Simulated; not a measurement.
CaS: from supercell energies to defect levels (Mg on the Ca site)

Level of theory: DFT PBE, scalar-relativistic, plane waves, PAW. Run with 420 eV cutoff, 2×2×2 k-mesh, shifted by half a step, Gaussian smearing of 0.01 eV, collinear spin in charge +1, -1 alone.

Host crystal, relaxed:

```yaml
crystal:
  lattice:
    - [0.00000, 2.85590, 2.85590]
    - [2.85590, 0.00000, 2.85590]
    - [2.85590, 2.85590, 0.00000]
  atoms:
    - { symbol: Ca, position: [0.00000, 0.00000, 0.00000] }
    - { symbol: S, position: [0.50000, 0.50000, 0.50000] }
```

The Mg on the Ca site was set at (0.000, 0.000, 0.000) of the host cell, in a supercell of 32 sites (745 Å³), relaxed at fixed cell in each charge q. The host's Kohn–Sham gap is 2.38 eV and its static dielectric constant 12.2 (mean). For each charge: the supercell's free energy over the neutral one with q electrons exchanged at the valence band top, F(q) − F(0) + qE_v; the image-charge term; and the term that aligns the potential far from the defect with the host's.

```tsv
q	F(q) − F(0) + qE_v (eV)	image charge (eV)	alignment (eV)
+1	0.326	0.188	-0.313
0	0.000	0.000	0.000
-1	2.493	0.188	0.148
```

Problem. Add the terms and find the levels between neighbouring charges, ε(q/q′) = [A(q′) − A(q)]/(q − q′), with and without the two corrections.

Solution. A(q): 0.201 eV for +1, 0.000 eV for 0, 2.830 eV for -1.
```
 level corrected (eV over E_v) uncorrected (eV)
(+1/0)                    -0.20             -0.33
(0/-1)                     2.83              2.49
```

As a check, a point charge in a simple cubic cell of this volume has q²αe²/(2εL) = 0.185 q² eV (e² = 14.40 eV Å, α = 2.837, L = 9.07 Å); the shape of the real cell can change it somewhat. The term grows as q², so it pushes donor levels down and acceptor levels up.

Problem. Which of these charges is lowest with the Fermi level at the valence band top, at mid-gap and at the conduction band bottom?

Solution. The line A(q) + qE_F that lies lowest gives the charge: 0 at E_F = 0.00 eV, 0 at E_F = 1.19 eV, 0 at E_F = 2.38 eV. (+1/0) and (0/-1) fall outside this Kohn–Sham gap, so the change of charge isn't reached within it; the real gap is usually wider and may hold a localised level, while a level that comes from a carrier in the host's bands only marks the band edge and moves with it. In charge +1, -1 the cell has partly filled levels, from a carrier spread over the host's bands, a defect level that the small cell broadens into a band, or a degenerate defect level that the symmetric start can't split, so the levels beside it are doubtful. In charge +1 the extra carrier may sit in the host's bands, sampled away from their edge; a term of -0.20 eV would put the level beside it at that edge (it also undoes corrections that don't apply to a spread carrier) and isn't included above. In charge -1 the extra carrier may sit in the host's bands, sampled away from their edge; a term of -0.45 eV would put the level beside it at that edge (it also undoes corrections that don't apply to a spread carrier) and isn't included above. Charges beyond those computed could lie lower near the band edges.

Problem. The neutral defect forms at 1.78 eV with atoms taken from and returned to the elements. What are the formation energies at those three Fermi levels, and what share of sites would hold the defect at 1200 K with E_F at mid-gap, if the host still stood at that temperature?

Solution. E_f = E_f(0) + A(q) + qE_F = 1.78, 1.78, 1.78 eV. In the dilute limit the share is exp(−E_f/k_BT) = exp(−1.782/0.1034) = 3.3×10⁻⁸, leaving out degeneracy and vibrational entropy. Both elements stand at their elemental potentials, a limit that the host or competing compounds often put out of reach. The small cell and the narrow Kohn–Sham gap leave errors of tenths of an eV or more, which change the share by orders of magnitude.

Cost: 7 of the runs behind this took 1.7 to 46 s of wall time each (median 23 s), on 1 to 10 threads of AMD EPYC 9R45 (Zen 5) or Intel Xeon Platinum 8259CL (Skylake/Cascade Lake), where recorded. Among them: PBE single point, 1.7 s on 4 threads; PBE relaxation (3 runs), 23 to 46 s each on 4 threads. Launch command of the longest: `dft run input.yaml --threads 4 --pin off --max-ram 6144MiB --backend cpu --events-out ev --progress --plain --runs-dir out`. This isn't a like-for-like benchmark. Some machines were shared with other jobs. The program was a development build.
